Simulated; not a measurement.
## Structures of Nb$_{2}$O$_{5}$: which is lowest?

Plane-wave DFT with scalar-relativistic PAW potentials, cutoff 500 eV, Γ-centred meshes chosen by cell and gap, Gaussian smearing with energies taken to zero width. Every cell was relaxed (cell and atoms) in a run of its own, within the symmetry of its start. Functional: r2SCAN.

Relaxed structures (starts from databases or built by putting these elements on another compound's sites):
A. C2/m, 7 atoms in the computed cell, a = 12.895 Å, b = 3.824 Å, c = 3.983 Å, β = 90.7°; sites (symmetry × multiplicity) Nb m × 4, O 2/m × 2 + m × 4 + m × 4; start: database
B. C2/c, 14 atoms in the computed cell, a = 12.797 Å, b = 4.893 Å, c = 5.578 Å, β = 104.6°; sites (symmetry × multiplicity) Nb 1 × 8, O 1 × 8 + 1 × 8 + 2 × 4; start: database

Question: Rank them by energy. Could pressure change the order?

Answer:
```csv
structure,group,E − E(lowest) (meV/atom),V (Å³/atom),gap on mesh (eV)
B,C2/c,0.0,12.07,3.11
A,C2/m,8.5,14.03,2.74
```

B is lowest, 9 meV/atom under A. The lowest is also the densest of these, so pressure wouldn't bring one of the others in at first order. Other structures may lie lower than all of these, and vibrations aren't counted.

Of two timed runs behind this (r2SCAN cell relaxation; inputs of 7 to 14 atoms), the shorter took 79 s of wall time and the longer 4 min, on 1 to 2 threads of Arm Neoverse V2. Launch command of the longer: `dft run input.yaml --threads 1 --pin off --max-ram 3072MiB --backend cpu --events-out ev --progress --plain --runs-dir out`. The hosts were shared, and the program was a development build.
